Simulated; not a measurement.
Tuning gaps by epitaxial strain

Plane-wave DFT, PBE, scalar-relativistic PAW potentials, cutoff 420 eV, no spin-orbit coupling; no spin polarisation. Equal strain along a and b of the conventional cell, c and the atoms relaxed; gaps sought over the whole zone.

```tsv
crystal	strain: gap (eV)
ZnS (P6_3mc)	-3.0 %: 2.071; -2.0 %: 2.092; -1.0 %: 2.093; +0.0 %: 2.081; +1.0 %: 2.052; +2.0 %: 1.961; +3.0 %: 1.867
ZnO (P6_3mc)	-6.0 %: 0.613; -4.0 %: 0.671; -2.0 %: 0.716; +0.0 %: 0.744; +2.0 %: 0.753; +4.0 %: 0.749; +6.0 %: 0.742
AlN (P6_3mc)	-4.5 %: 4.438; -3.0 %: 4.410; -1.5 %: 4.333; +0.0 %: 4.034; +1.5 %: 3.735; +3.0 %: 3.445; +4.5 %: 3.168
Si (P6_3/mmc)	-4.5 %: 0.209; -3.0 %: 0.431; -1.5 %: 0.453; +0.0 %: 0.451; +1.5 %: 0.439; +3.0 %: 0.417; +4.5 %: 0.221
SrC₂ (I4/mmm)	-6.0 %: 1.199; -4.0 %: 1.382; -2.0 %: 1.547; +0.0 %: 1.695; +2.0 %: 1.828; +4.0 %: 1.949; +6.0 %: 2.057
```

Question: What are the slopes on either side of zero strain, and why can they differ?

Answer: ZnS (P6_3mc) -12 and -29; ZnO (P6_3mc) +14 and +5; AlN (P6_3mc) -199 and -199; Si (P6_3/mmc) -1 and -8; SrC₂ (I4/mmm) +74 and +67 meV per % (over the first step on the compressive side, then on the tensile side; a positive slope means the gap grows as the plane is stretched). The slope drops from the first side to the second in ZnS (P6_3mc). The gap is the smallest distance between any valence top and conduction valley, so its slope drops where another pair takes over. In ZnS (P6_3mc) the strain keeps the symmetry, so nothing splits at zero; most likely two bands or valleys cross within a step of it. Relaxations kept the strained cell's symmetry, so distortions at large strain weren't sought, and coherent films seldom hold more than 2 to 3 %. The slope of one pair of band edges is as a rule more reliable than the Kohn–Sham gap, while the strain at which pairs cross shifts with the functional.

Cost: about 15 core-minutes for the runs cited, on AMD EPYC 9R45 (Zen 5), Intel Xeon Platinum 8375C (Ice Lake), Arm Neoverse V1 and other processors (shared hosts).